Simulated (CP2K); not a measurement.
The system is K2Se.

```
CELL_PARAMETERS angstrom
5.42775 0.00000 0.00000
2.71388 4.70057 0.00000
2.71388 1.56686 4.43174
ATOMIC_POSITIONS crystal
Se 0.00000 0.00000 0.00000
K 0.75000 0.75000 0.75000
K 0.25000 0.25000 0.25000
```

Program: CP2K 2026.2. Alike in all runs: task band structure; no spin polarisation; cell as given; k mesh 6 × 6 × 6.

Problem. Order these runs on this cell by their band gap on the k mesh, lowest first.
A. level r2SCAN; potentials or basis POTENTIAL_UZH Se GTH-SCAN-q6, K GTH-SCAN-q9; TZVP-MOLOPT-SCAN-GTH basis; smearing fermi-dirac 0.01 eV; NGRIDS 4; points a segment of the path (NPOINTS) 6; bands added on the path 2; CUTOFF of the grids 675 Ry
B. level LDA; potentials or basis GTH_POTENTIALS Se GTH-PADE-q6, K GTH-PADE-q9; TZVP-MOLOPT-PBE-GTH basis; smearing fermi-dirac 0.05 eV; NGRIDS 4; points a segment of the path (NPOINTS) 8; bands added on the path 2; CUTOFF of the grids 450 Ry
C. level TB-mBJ; potentials or basis POTENTIAL_UZH Se GTH-PBE-q6, K GTH-PBE-q9; TZVP-MOLOPT-PBE-GTH basis; smearing fermi-dirac 0.05 eV; NGRIDS 5; points a segment of the path (NPOINTS) 10; bands added on the path 4; CUTOFF of the grids 675 Ry

Solution. B (1.87 eV), A (2.49 eV), C (2.75 eV).

Caveats: the basis of atomic orbitals isn't converged, which shifts pressures, moduli and gaps; this is a model potential without an energy functional, so only levels have meaning (some runs).

Wall time of the runs with 3 atoms in the input: LDA band structure, 74 s; TB-mBJ band structure, 3.1 min; r2SCAN band structure, 3.5 min. They ran on one thread of Arm Neoverse N1. Launch command: `OMP_NUM_THREADS=1 cp2k.psmp -i k2se_bands.inp -o k2se_bands.out`. This isn't a like-for-like benchmark. The hosts were shared with other jobs.
